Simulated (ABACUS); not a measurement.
**ScBi under changes of volume**

One of the cells (27.328 Å³/atom); the others are scaled copies at fixed shape and fractional positions:

```
Bi Sc
1.0
     0.00000    3.01210    3.01210
     3.01210    0.00000    3.01210
     3.01210    3.01210    0.00000
Bi Sc
1 1
Cartesian
  0.0000 0.0000 0.0000
  3.0121 3.0121 3.0121
```

The cell comes from a database or a generator and needn't be the stable form of this composition.

| Quantity | Value |
| --- | --- |
| Program | ABACUS 3.10.1 |
| Functional | PBE |
| Potentials or basis | PseudoDojo NC SR 0.4.1 PBE standard |
| Cutoff | 1075 eV |
| Density cutoff | 4299 eV |
| Basis | plane waves |
| k mesh | 8 × 8 × 8 |
| Occupations | fermi-dirac, width 0.05 eV |
| Spin | no spin polarisation |

```tsv
volume (Å³/atom)	energy over the lowest point (meV/atom)	pressure (GPa)
25.688	?	?
26.235	7.56	2.9
26.781	0.00	1.5
27.328	0.98	0.3
27.875	1.68	-0.8
28.421	8.77	-1.8
28.968	16.34	-2.7
```

Q: What does the run at 25.688 Å³/atom give?

A: Energy over the lowest point 20.13 meV/atom; pressure 4.4 GPa.

The energies don't lie on one smooth curve, so no fit is given. The run at 26.781 Å³/atom lies farthest off, from a change of basis, grid or state.

Energies are extrapolated to zero smearing.

Time and hardware: 7 timed runs behind this (PBE equation of state; inputs of 2 atoms) took 4 to 4.8 s of wall time each (median 4.2 s), on 4 MPI ranks of AMD EPYC 9R45 (Zen 5). Launch command: `OMP_NUM_THREADS=1 mpirun -np 4 abacus > log`. The hosts were shared with other jobs.
